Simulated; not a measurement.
Runs of the program on Mg. Symmetry: P6_3/mmc, No. 194, hexagonal system. Conventional cell: a = 3.209 Å, b = 3.209 Å, c = 5.210 Å, α = 90.00°, β = 90.00°, γ = 120.00°. Around Mg (site symmetry -6m2) lie 12 Mg at 3.20 to 3.21 Å.

```csv
task,level,spin,cell,k mesh,cutoff (eV),smearing,basis error allowed,mesh quality,gap on the mesh (eV),pressure (GPa),moment (μB)
single point,BLYP,"collinear, ferromagnetic start",as given,-,104,fermi-dirac 0.05 eV,0.001 eV/atom,not flagged,none,(a),0.00
band structure,PBE+D4,"non-collinear, ferromagnetic start",volume scaled by 1.08,8 × 8 × 4,96,fermi-dirac 0.025 eV,0.001 eV/atom,coarse,-,-3.7,0.00
relaxation of the atoms,r2SCAN+D3(BJ)+ATM,off,"atoms relaxed from: atoms moved at random, drawn with an rms of 0.02 Å",8 × 8 × 4,-,fermi-dirac 0.1 eV,0.001 eV/atom,not flagged,-,-1.8,-
single point,PBE,off,as given,4 × 4 × 2,92,fermi-dirac 0.02 eV,0.002 eV/atom,coarse,none,-0.7,-
```

Alike in all rows: potentials or basis all-electron LAPW, scalar-relativistic.

Q: Fill in the values left out.

A: (a) 0.5.

Caveats: some runs use coarse meshes; the starting moments weren't kept (some runs); the k mesh is thin for a metal, which can move the energy by tens of meV per atom (some runs); pairwise dispersion overbinds metals, which lowers pressure and volume (some runs).

A gap of «none» marks a metal or a gap under the smearing width.

Run times: 4 timed runs behind this (inputs of 2 atoms) took 1.4 to 50 s of wall time each, on one thread of AMD EPYC 7R43 (Zen 3). Of these: PBE single point, 1.4 s; BLYP single point, 11 s; PBE+D4 band structure, 50 s. This isn't a like-for-like benchmark. The hosts were shared with other jobs. The program was a development build.
